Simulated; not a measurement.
Computed properties of La$_{3}$Tl

```xyz
4
Lattice="5.0600 0.0000 0.0000 0.0000 5.0600 0.0000 0.0000 0.0000 5.0600" Properties=species:S:1:pos:R:3 pbc="T T T"
La    0.0000    2.5300    2.5300
La    2.5300    0.0000    2.5300
La    2.5300    2.5300    0.0000
Tl    0.0000    0.0000    0.0000
```

Atoms are numbered in the order listed.

The cell is COD entry 1522573, as deposited and not checked against the literature; nothing was relaxed.

Spin–orbit coupling is left out, though it moves levels of the heavy atoms by tenths of an eV or more.

All numbers are computed: DFT, PBE, all-electron LAPW, scalar-relativistic; DFT, PBE, PAW with the program's default frozen-core files, scalar-relativistic.

For LAPW: a Γ-centred 8×8×8 k mesh, Fermi–Dirac smearing of 0.08 eV, basis error target 0.5 meV/atom, no spin polarisation. PAW takes a cutoff of 420 eV at this cell. The runs share mesh, smearing and spin set-up. Values come from LAPW unless marked.

```yaml
Pressure_at_this_cell: 6.5 kbar
Band_gap: "none: bands cross the Fermi level, a metal"
Density_of_states_at_the_Fermi_level_0.2_eV_bin: 7.28 states/eV per cell
Löwdin_charges_with_0.04_e_of_the_cell_spilling_out_of_the_atomic_basis_so_their_sizes_and_signs_hang_on_that_basis: La1 0.18, Tl4 -0.52 e
Bader_charges_from_the_PAW_run: La1 +0.49, Tl4 -1.48 e
Volume_per_atom: 32.39 Å³
```

Run times: of two timed runs behind this (inputs of 4 atoms), the shorter took 30 s of wall time and the longer 96 s, on one thread (processor not recorded). The program was a development build.
